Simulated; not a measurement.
**Choice of functional: GaNi**

```yaml
crystal:
  lattice:
    - [2.88600, 0.00000, 0.00000]
    - [0.00000, 2.88600, 0.00000]
    - [0.00000, 0.00000, 2.88600]
  atoms:
    - { symbol: Ga, position: [0.00000, 0.00000, 0.00000] }
    - { symbol: Ni, position: [0.50000, 0.50000, 0.50000] }
```

Atoms are numbered in the order listed.

The cell comes from COD entry 1523760, which wasn't checked; take it as a given geometry.

One fixed cell is solved with several functionals by all-electron LAPW, scalar-relativistically. A positive pressure means that the functional wants a larger cell.

Numerical set-up: a Γ-centred 11×11×11 k mesh, Fermi–Dirac smearing of 0.05 eV, basis error target 1 meV/atom, spin-polarised from start moments Ni2 1.5 μB (the moments died away, and the run ended non-magnetic).

Problem. One of the runs gave P (GPa) = -1.56, lowest spin-up level at Γ above −25 eV, from the valence-band top or, without a gap, the Fermi level (eV) = -15.79. Which setting was it?
A. r²SCAN
B. PBEsol
C. LDA
D. PBE

Solution. A. The full set:
```tsv
setting	P (GPa)	lowest spin-up level at Γ above −25 eV, from the valence-band top or, without a gap, the Fermi level (eV)
PBE	5.51	-15.27
LDA	-8.11	-15.31
PBEsol	-2.26	-15.21
r²SCAN	-1.56	-15.79
```

Cost: 4 timed runs behind this (inputs of 2 atoms) took 41 to 71 s of wall time each, on one thread (processor not recorded). The program was a development build.
